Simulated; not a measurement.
Crystal: MoSe2.

```xyz
6
Lattice="3.2880 0.0000 0.0000 -1.6440 2.8475 0.0000 0.0000 0.0000 12.9000" Properties=species:S:1:pos:R:3 pbc="T T T"
Mo    1.6440    0.9492    9.6750
Mo    0.0000    1.8983    3.2250
Se    1.6440    0.9492    4.8375
Se    0.0000    1.8983   11.2875
Se    1.6440    0.9492    1.6125
Se    0.0000    1.8983    8.0625
```

- Program: an electronic-structure code
- Task: relaxation of cell and atoms
- Functional: PBE
- Potentials or basis: built-in PAW
- Cutoff: 420 eV (not typed: the program's choice for these potentials)
- k mesh: 9 × 9 × 2
- Occupations: fermi-dirac, width 0.05 eV
- Spin: no spin polarisation
- Hubbard terms: Mo d U = 6 eV

At the start: volume 20.13 Å³/atom.

Task: How do energy, volume and symmetry change on relaxing?

Result: It ends after 14 steps and the volume is 24.01 Å³/atom (+19.3 %); space group P6_3/mmc (No. 194, to 0.05 Å).

Step by step:
```
step  energy change (eV)  largest force (eV/Å)  volume (Å³)
   1              0.0000                1.0441       120.78
   2             -0.1478                0.6662       131.16
   3             -0.1946                0.1895       136.73
   4             -0.2213                0.0109       134.04
   5             -0.2234                0.0237       135.08
   6             -0.2254                0.0183       137.65
   7             -0.2255                0.0015       138.27
   8             -0.2297                0.0025       138.27
   9             -0.2307                0.0114       140.21
  10             -0.2309                0.0043       141.02
  11             -0.2310                0.0166       143.57
  12             -0.2310                0.0004       144.01
  13             -0.2310                0.0005       144.08
  14             -0.2317                0.0004       144.08
```

Final structure:
```
Mo Se
1.0
     3.33092    0.00000    0.00000
    -1.66546    2.88466    0.00000
     0.00000    0.00000   14.99514
Mo Se
2 4
Direct
  0.66667 0.33333 0.75000
  0.33333 0.66667 0.25000
  0.66667 0.33333 0.36082
  0.33333 0.66667 0.86082
  0.66667 0.33333 0.13918
  0.33333 0.66667 0.63918
```

Caveat: the volume moved by over 15 %; the plane-wave basis is chosen anew once the cell has moved, so the energies of steps on either side of that aren't comparable; this functional lacks dispersion, which binds the layers, so the pressure and a relaxed spacing across them are unreliable, and here the layers came unbound; the volume moved by +19 % from the deposited cell, more than functionals usually miss.

Timing: a run of the PBE+U cell relaxation behind this (6 atoms in its input) took 78 s (wall time) on 2 threads of Arm Neoverse V2. The command was `dft run input.yaml --threads 2 --pin off --max-ram 5120MiB --backend cpu --events-out ev --progress --plain --runs-dir out`. The host was shared, and the program was a development build.
